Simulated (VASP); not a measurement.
# BeS: convergence, vibrations from molecular dynamics

BeS, F-43m (no. 216), 512 atoms in the cell. PBE, molecular dynamics; PAW potentials S, Be (PBE set). VASP 6.6.1.

Wanted: mean frequency within 2 %; frequency under which 98 % lie within 3 %.

Ensemble: NVE; Target temperature (K): 700; Forces from: machine-learned force field; Force field trained on: 32 atoms, 2x2x2 mesh.

The series start from Atoms in the cell: 216; Length of the run (fs): 8192; Time step (fs): 1; Steps between frames: 4. Each series keeps the choices made before it, and each single choice may use up half of a tolerance. Times cover all steps of a run.

## Atoms in the cell

| Atoms in the cell | Mean frequency (THz) | Frequency under which 98 % lie (THz) |
|---|---|---|
| 64 | 12.38 | 20.27 |
| 128 | 12.23 | 20.03 |
| 216 | 12.21 | 19.79 |
| 432 | 12.24 | 20.52 |
| 512 (reference) | 12.04 | 20.03 |

Chosen: 512; the next looser run is off by more than half of the tolerance, so convergence isn't shown beyond this value.

## Length of the run (fs)

| Length of the run (fs) | Mean frequency (THz) | Frequency under which 98 % lie (THz) |
|---|---|---|
| 512 | 12.19 | 21.65 |
| 2048 | 12.11 | 20.06 |
| 4096 | 12.09 | 20.04 |
| 8192 | 12.04 | 20.03 |
| 20000 (reference) | 12.02 | 19.95 |

Chosen: 2048, the loosest value from which every tighter one stays within half of the tolerance.

## Time step (fs)

| Time step (fs) | Mean frequency (THz) | Frequency under which 98 % lie (THz) |
|---|---|---|
| 3 | 11.9 | 19.72 |
| 2 | 12.03 | 19.61 |
| 1.5 | 12.08 | 20.1 |
| 1 | 12.11 | 20.06 |
| 0.5 (reference) | 12.13 | 20.04 |

Chosen: 1.5.

## Steps between frames

| Steps between frames | Mean frequency (THz) | Frequency under which 98 % lie (THz) | Time (s) |
|---|---|---|---|
| 8 | 11.81 | 19.72 | 59 |
| 4 | 12.08 | 20.1 | 49 |
| 2 (reference) | 12.15 | 20.07 | 70 |

Chosen: 4.

## All choices together

| Input | Mean frequency (THz) | Frequency under which 98 % lie (THz) | Time (s) |
|---|---|---|---|
| thermostat left on, frames every 10 steps (naive) | 16.04 | 42.42 | 68 |
| chosen settings | 12.08 | 20.1 | 49 |
| reference settings throughout | 12.06 | 20.2 | 677 |

The chosen settings stay within the tolerance of the reference run, but the reference itself isn't shown to be converged in: Atoms in the cell.

## The input

INCAR.step1:
```
SYSTEM = BeS
ML_LMLFF = .True. ; ML_MODE = run
IBRION = 0 ; ISYM = 0
ML_OUTBLOCK = 10 ; TEBEG = 700
TEEND = 700 ; MDALGO = 3
LANGEVIN_GAMMA = 10 10 ; ISIF = 2
NSW = 3000 ; POTIM = 1.0
RANDOM_SEED = 914100 0 0
```

INCAR.step2:
```
SYSTEM = BeS
ML_LMLFF = .True. ; ML_MODE = run
IBRION = 0 ; ISYM = 0
ML_OUTBLOCK = 4 ; TEBEG = 700
TEEND = 700 ; MDALGO = 1
ANDERSEN_PROB = 0.0 ; ISIF = 2
NSW = 1365 ; POTIM = 1.5
RANDOM_SEED = 914100 0 0
```

KPOINTS:
```
k-points
0
Gamma
  1 1 1
```

POSCAR.step1:
```
BeS
1.0
   19.4000000000      0.0000000000      0.0000000000
    0.0000000000     19.4000000000      0.0000000000
    0.0000000000      0.0000000000     19.4000000000
S Be
256 256
Direct
    0.0625000000      0.0625000000      0.0625000000
    0.0625000000      0.0625000000      0.3125000000
    0.0625000000      0.0625000000      0.5625000000
    0.0625000000      0.0625000000      0.8125000000
    0.0625000000      0.3125000000      0.0625000000
    0.0625000000      0.3125000000      0.3125000000
    0.0625000000      0.3125000000      0.5625000000
    0.0625000000      0.3125000000      0.8125000000
    0.0625000000      0.5625000000      0.0625000000
    0.0625000000      0.5625000000      0.3125000000
    0.0625000000      0.5625000000      0.5625000000
    0.0625000000      0.5625000000      0.8125000000
    0.0625000000      0.8125000000      0.0625000000
    0.0625000000      0.8125000000      0.3125000000
    0.0625000000      0.8125000000      0.5625000000
    0.0625000000      0.8125000000      0.8125000000
    0.3125000000      0.0625000000      0.0625000000
    0.3125000000      0.0625000000      0.3125000000
    0.3125000000      0.0625000000      0.5625000000
    0.3125000000      0.0625000000      0.8125000000
    0.3125000000      0.3125000000      0.0625000000
    0.3125000000      0.3125000000      0.3125000000
    0.3125000000      0.3125000000      0.5625000000
    0.3125000000      0.3125000000      0.8125000000
    0.3125000000      0.5625000000      0.0625000000
    0.3125000000      0.5625000000      0.3125000000
    0.3125000000      0.5625000000      0.5625000000
    0.3125000000      0.5625000000      0.8125000000
    0.3125000000      0.8125000000      0.0625000000
    0.3125000000      0.8125000000      0.3125000000
    0.3125000000      0.8125000000      0.5625000000
    0.3125000000      0.8125000000      0.8125000000
    0.5625000000      0.0625000000      0.0625000000
    0.5625000000      0.0625000000      0.3125000000
    0.5625000000      0.0625000000      0.5625000000
    0.5625000000      0.0625000000      0.8125000000
    0.5625000000      0.3125000000      0.0625000000
    0.5625000000      0.3125000000      0.3125000000
    0.5625000000      0.3125000000      0.5625000000
    0.5625000000      0.3125000000      0.8125000000
    0.5625000000      0.5625000000      0.0625000000
    0.5625000000      0.5625000000      0.3125000000
    0.5625000000      0.5625000000      0.5625000000
    0.5625000000      0.5625000000      0.8125000000
    0.5625000000      0.8125000000      0.0625000000
    0.5625000000      0.8125000000      0.3125000000
    0.5625000000      0.8125000000      0.5625000000
    0.5625000000      0.8125000000      0.8125000000
    0.8125000000      0.0625000000      0.0625000000
    0.8125000000      0.0625000000      0.3125000000
    0.8125000000      0.0625000000      0.5625000000
    0.8125000000      0.0625000000      0.8125000000
    0.8125000000      0.3125000000      0.0625000000
    0.8125000000      0.3125000000      0.3125000000
    0.8125000000      0.3125000000      0.5625000000
    0.8125000000      0.3125000000      0.8125000000
    0.8125000000      0.5625000000      0.0625000000
    0.8125000000      0.5625000000      0.3125000000
    0.8125000000      0.5625000000      0.5625000000
    0.8125000000      0.5625000000      0.8125000000
    0.8125000000      0.8125000000      0.0625000000
    0.8125000000      0.8125000000      0.3125000000
    0.8125000000      0.8125000000      0.5625000000
    0.8125000000      0.8125000000      0.8125000000
    0.0625000000      0.1875000000      0.1875000000
    0.0625000000      0.1875000000      0.4375000000
    0.0625000000      0.1875000000      0.6875000000
    0.0625000000      0.1875000000      0.9375000000
    0.0625000000      0.4375000000      0.1875000000
[... 391 lines left out ...]
    0.1250000000      0.8750000000      0.0000000000
    0.1250000000      0.8750000000      0.2500000000
    0.1250000000      0.8750000000      0.5000000000
    0.1250000000      0.8750000000      0.7500000000
    0.3750000000      0.1250000000      0.0000000000
    0.3750000000      0.1250000000      0.2500000000
    0.3750000000      0.1250000000      0.5000000000
    0.3750000000      0.1250000000      0.7500000000
    0.3750000000      0.3750000000      0.0000000000
    0.3750000000      0.3750000000      0.2500000000
    0.3750000000      0.3750000000      0.5000000000
    0.3750000000      0.3750000000      0.7500000000
    0.3750000000      0.6250000000      0.0000000000
    0.3750000000      0.6250000000      0.2500000000
    0.3750000000      0.6250000000      0.5000000000
    0.3750000000      0.6250000000      0.7500000000
    0.3750000000      0.8750000000      0.0000000000
    0.3750000000      0.8750000000      0.2500000000
    0.3750000000      0.8750000000      0.5000000000
    0.3750000000      0.8750000000      0.7500000000
    0.6250000000      0.1250000000      0.0000000000
    0.6250000000      0.1250000000      0.2500000000
    0.6250000000      0.1250000000      0.5000000000
    0.6250000000      0.1250000000      0.7500000000
    0.6250000000      0.3750000000      0.0000000000
    0.6250000000      0.3750000000      0.2500000000
    0.6250000000      0.3750000000      0.5000000000
    0.6250000000      0.3750000000      0.7500000000
    0.6250000000      0.6250000000      0.0000000000
    0.6250000000      0.6250000000      0.2500000000
    0.6250000000      0.6250000000      0.5000000000
    0.6250000000      0.6250000000      0.7500000000
    0.6250000000      0.8750000000      0.0000000000
    0.6250000000      0.8750000000      0.2500000000
    0.6250000000      0.8750000000      0.5000000000
    0.6250000000      0.8750000000      0.7500000000
    0.8750000000      0.1250000000      0.0000000000
    0.8750000000      0.1250000000      0.2500000000
    0.8750000000      0.1250000000      0.5000000000
    0.8750000000      0.1250000000      0.7500000000
    0.8750000000      0.3750000000      0.0000000000
    0.8750000000      0.3750000000      0.2500000000
    0.8750000000      0.3750000000      0.5000000000
    0.8750000000      0.3750000000      0.7500000000
    0.8750000000      0.6250000000      0.0000000000
    0.8750000000      0.6250000000      0.2500000000
    0.8750000000      0.6250000000      0.5000000000
    0.8750000000      0.6250000000      0.7500000000
    0.8750000000      0.8750000000      0.0000000000
    0.8750000000      0.8750000000      0.2500000000
    0.8750000000      0.8750000000      0.5000000000
    0.8750000000      0.8750000000      0.7500000000
```

Commands (each step's output is kept before the next begins):
```
cat potpaw_PBE.64/S/POTCAR potpaw_PBE.64/Be/POTCAR > POTCAR
cp ../ML_FF ML_FF
cp INCAR.step1 INCAR
cp POSCAR.step1 POSCAR
mpirun -np 8 vasp_std > vasp.out
cp CONTCAR POSCAR
cp ../ML_FF ML_FF
cp INCAR.step2 INCAR
mpirun -np 8 vasp_std > vasp.out
```

Limits: the forces come from a machine-learned force field (ML_FF) trained on 32 atoms, 2x2x2 mesh in a run that isn't shown, not from a calculation at each step.

The chosen input took VASP 6.6.1 49 s on 8 cores (AMD EPYC 9R45 (Zen 5)), a shared host.
